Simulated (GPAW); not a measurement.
Runs of GPAW 26.7.0 on SnSe2. Symmetry: P-3m1, No. 164, trigonal system. Conventional cell: a = 3.811 Å, b = 3.811 Å, c = 6.136 Å, α = 90.00°, β = 90.00°, γ = 120.00°. Around Sn (site symmetry -3m) lie 6 Se at 2.68 Å. Se (site symmetry 3m) is surrounded by 3 Sn at 2.68 Å. 

```tsv
task	level	potentials or basis	cell	k mesh	cutoff (eV)	smearing	response ecut	frequency	extrapolate	qp bands	integrate gamma	mesh quality	gap on the mesh (eV)	pressure (GPa)	largest force (eV/Å)
band structure	PBEsol	PAW data sets generated in the run's folder for this functional, pw	as given	7 × 7 × 4	600	fermi-dirac 0.05 eV	-	-	-	-	-	not flagged	(b)	2.3	0.57
single point	BHandHLYP	GPAW PAW data sets (gpaw-data 1.2.1), pw	as given	4 × 4 × 2	450	fermi-dirac 0.05 eV	-	-	-	-	-	coarse	(a)	-	-
relaxation of cell and atoms	r2SCAN+D4	GPAW PAW data sets (gpaw-data 1.2.1), pw	relaxed	6 × 6 × 3	600	fermi-dirac 0.05 eV	-	-	-	-	-	not flagged	1.03	0.0	0.01
single point	LDA	the program's PAW data sets (release 1.2.1) made for this functional, pw	as given	7 × 7 × 4	450	fermi-dirac 0.05 eV	-	-	-	-	-	not flagged	0.68	-0.2	0.45
single point	TB-mBJ	GPAW PAW data sets for LDA (gpaw-data 1.2.1), pw	as given	8 × 8 × 4	600	fermi-dirac 0.05 eV	-	-	-	-	-	not flagged	(c)	-	-
```

Alike in all rows: no spin polarisation.

Estimate the missing entries.

(a) 3.81; (b) 0.74; (c) 1.37.

Caveats: some runs use coarse meshes; spin-orbit coupling is left out, which moves the levels of the heavy elements; the PAW data sets were made with another functional, which shifts forces and pressure a little (some runs); an odd mesh through Γ misses points on the zone boundary, where band edges often lie (some runs); this functional lacks dispersion, which binds the layers, so the pressure and a relaxed spacing across them are unreliable (some runs); exact exchange converges slowly with the k mesh, and this mesh is small (some runs); the real-space grid changes only in steps as the cell moves (some runs); the cutoff is short for stress and forces, so pressures can be off by a GPa or more (some runs).

A k mesh can miss the band edges, and the runs leave out spin-orbit coupling on Se, Sn.

Runs at the PBE level aren't shown here.

Wall time of the runs with 3 atoms in the input: LDA single point, 13 s; PBEsol band structure, 2.2 min; TB-mBJ single point, 8 min; r2SCAN+D4 cell relaxation, 13 min; BHandHLYP single point, 29 min. They ran on one thread of various Arm Neoverse and Intel Xeon processors. The times give a sense of scale, and aren't a controlled comparison. The hosts were shared, so the times are rough.
